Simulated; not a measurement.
# TiPt (Pm-3m): charge-density difference against the sublattices, by script

The task is a charge-density difference against the sublattices, for TiPt (Pm-3m).

Computed with the Python package of the program. Level of theory: DFT PBEsol, plane waves, PAW.

### Step 1. The structure

Symmetry: Pm-3m, No. 221, cubic system. Conventional cell: a = 3.192 Å, b = 3.192 Å, c = 3.192 Å, α = 90.00°, β = 90.00°, γ = 90.00°. Around Ti (site symmetry m-3m) lie 8 Pt at 2.76 Å. Pt (site symmetry m-3m) has 8 Ti at 2.76 Å as nearest neighbours.

No structure file is read: the coordinates are typed or built in the script.

### Step 2. Script

Input file drho_tipt.py:

```python
'''Charge transfer in TiPt from a density difference.'''

import dft as az
import numpy as np

VECTORS = np.array([
    [3.192, 0.0, 0.0],
    [0.0, 3.192, 0.0],
    [0.0, 0.0, 3.192],
])
SITES = [
    ('Ti', [0.5, 0.5, 0.5]),
    ('Pt', [0.0, 0.0, 0.0]),
]


def make_crystal(cell):
    crystal = az.Crystal(lattice=az.Lattice.of(cell))
    for symbol, position in SITES:
        crystal = crystal.atom(symbol, position)
    return crystal

# same cell, cutoff and mesh for the crystal and its parts
def solve(crystal):
    return (
        crystal.calculation()
        .occupations('fermi_dirac')
        .functional('pbesol')
        .basis(460, grid_basis='typed')
        .kpoints(7, 7, 7)
        .density()
        .run(threads=1)
    )


whole = solve(make_crystal(VECTORS))
difference = whole.density().channels[0].density_e_per_ang3.copy()
binding = whole.report['free_energy_ev']
for element in ['Ti', 'Pt']:
    part = az.Crystal(lattice=az.Lattice.of(VECTORS))
    for symbol, position in SITES:
        if symbol == element:
            part = part.atom(symbol, position)
    alone = solve(part)
    difference -= alone.density().channels[0].density_e_per_ang3
    binding -= alone.report['free_energy_ev']
    print(f'{element} sublattice: {alone.report["n_electrons"]:g} electrons, {alone.report["n_iterations"]} iterations')

voxel = abs(np.linalg.det(VECTORS)) / difference.size
print(f'energy of the crystal less its unpolarised sublattices: {binding / len(SITES):.4f} eV/atom')
print(f'net charge of the difference {difference.sum() * voxel:.5f} e, charge moved {0.5 * np.abs(difference).sum() * voxel:.3f} e')
print(f'extremes {difference.min():.4f} and {difference.max():.4f} e/A^3')
for (symbol, position) in SITES:
    index = tuple(int(round(p * n)) % n for p, n in zip(position, difference.shape))
    print(f'  change of the pseudo-density at the grid point nearest {symbol}: {difference[index]:+.4f} e/A^3')
profile = difference.mean(axis=(0, 1))
print('planar mean along the third vector:', np.round(profile[:: max(len(profile) // 12, 1)], 4))
```

### Step 3. The run

Command:

```sh
$ python drho_tipt.py
```

Standard output:

```text
Ti sublattice: 12 electrons, 6 iterations
Pt sublattice: 18 electrons, 6 iterations
energy of the crystal less its unpolarised sublattices: -3.2159 eV/atom
net charge of the difference -0.00000 e, charge moved 0.549 e
extremes -0.2932 and 0.2873 e/A^3
  change of the pseudo-density at the grid point nearest Ti: -0.0955 e/A^3
  change of the pseudo-density at the grid point nearest Pt: +0.0922 e/A^3
planar mean along the third vector: [ 0.0157 -0.0161 -0.0059  0.0156  0.0183 -0.0028 -0.0338 -0.0028  0.0183
  0.0156 -0.0059 -0.0161]
```

Wall time 1.7 s (1 thread of Intel Xeon Gold 6455B (Sapphire Rapids), shared host); peak memory 0.38 GiB.

### Step 4. What each run gave

One row for each of the 3 runs:

```tsv
run	system	energy (eV/atom)	volume (Å³/atom)	SCF cycles	CPU time (s)
1	TiPt (2 atoms)	-7429.6459	16.26	6	0.4
2	Ti (1 atom)	-2471.8077	32.52	6	0.19
3	Pt (1 atom)	-12381.0525	32.52	6	0.31
```

Energies are free energies F = E - TS of the smeared occupations. Totals carry meaning only in balanced differences at one level of theory.

### Step 5. What came out

```
                    quantity            value
                charge moved          0.549 e
crystal less its sublattices  -3.2159 eV/atom
               runs compared                3
```

All 3 runs converged. The mesh is modest for a metal, so energies are good to some meV an atom at best, and derived values to several per cent. Spin-orbit coupling, which matters for elements this heavy, is left out. Densities and potentials on the grid are those of the valence electrons, and inside the cores they hang on the potentials used. The starting cell is as deposited in a crystallographic database. The fields are smooth valence densities, so values at the nuclei aren't all-electron ones; the sublattices are artificial, unpolarised references.
